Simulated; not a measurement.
**CsCa₂Ta₃O₁₀: Field gradients at the nuclei**

The cell is a Materials Project structure (computed, not necessarily an observed phase), taken as it stands.

Space group P4/mmm (No. 123); a = 3.9506, c = 15.5136 Å.

| site | Wyckoff | site symmetry | x | y | z |
| --- | --- | --- | --- | --- | --- |
| Cs | 1d | 4/mmm | 0.5000 | 0.5000 | 0.5000 |
| Ca | 2h | 4mm | 0.5000 | 0.5000 | 0.8519 |
| Ta4 | 1a | 4/mmm | 0.0000 | 0.0000 | 0.0000 |
| Ta5 | 2g | 4mm | 0.0000 | 0.0000 | 0.2754 |
| O7 | 2g | 4mm | 0.0000 | 0.0000 | 0.6086 |
| O9 | 4i | 2mm. | 0.5000 | 0.0000 | 0.7512 |
| O13 | 2f | mmm. | 0.0000 | 0.5000 | 0.0000 |
| O15 | 2g | 4mm | 0.0000 | 0.0000 | 0.1270 |

One atom of each set is listed.

All values are calculated (DFT, PBE, plane waves and PAW, scalar-relativistic, 420 eV cutoff, Γ-centred 5×5×2 k-points, Fermi–Dirac smearing 0.02 eV), not measured.

V_zz is the principal component of the electric field gradient with the largest magnitude, η = (V_xx − V_yy)/V_zz and C_Q = eQV_zz/h.

¹³³Cs: I = 7/2, Q = -3.430 mb; ⁴³Ca: I = 7/2, Q = -40.80 mb; 181Ta: I = 7/2, Q = 3170 mb; 17O: I = 5/2, Q = -25.58 mb. Nuclear quadrupole moments: year-2017 set (Pyykkö).

(1) Give the quadrupolar parameters of the distinct sites.

Results:

(1) 

```tsv
site	atoms	first shell	V_zz (10²¹ V/m²)	η	C_Q (MHz)
Cs	1	8 O at 3.26 Å	0.82	0.00	-0.068
Ca	2	12 O at 2.52–3.03 Å	1.04	0.00	-1.03
Ta4	1	6 O at 1.97–1.98 Å	-11.03	0.00	-845
Ta5	2	6 O at 1.80–2.30 Å	-10.96	0.00	-840
O7	2	1 Ta at 1.80 Å; also 4 Cs at 3.26 Å	-3.98	0.00	2.46
O9	4	2 Ta at 2.02 Å, angle 156°; also 2 Ca at 2.52 Å	-3.28	0.96	2.03
O13	2	2 Ta at 1.98 Å, angle 180°; also 4 Ca at 3.03 Å	-1.12	0.34	0.692
O15	2	2 Ta at 1.97–2.30 Å, angle 180°; also 4 Ca at 2.81 Å	-0.093	0.00	0.058
```

An axis of threefold or higher order runs through Cs, Ca, Ta4, Ta5, O7 and O15, so V_zz lies along it and η is zero.

The largest force is 0.3 eV/Å, so the atoms aren't at the calculated equilibrium and relaxing them would move these values. Without spin–orbit coupling the gradients at and beside Ta can be off by some per cent, at some sites by more. With these PAW files V_zz is typically within 2 to 3 % of all-electron values, but misses above 10 % occur on Ta. Where η is near 1 the sign of V_zz means little.

Timing: the run behind this (16 atoms in its input) took 28 s of wall time on one thread of Arm Neoverse V1. The command was `dft run input.yaml --threads 1 --pin off --max-ram 2560MiB --backend cpu --events-out ev --progress --plain --runs-dir out`. The host was shared, so the time is rough. The program was a development build.
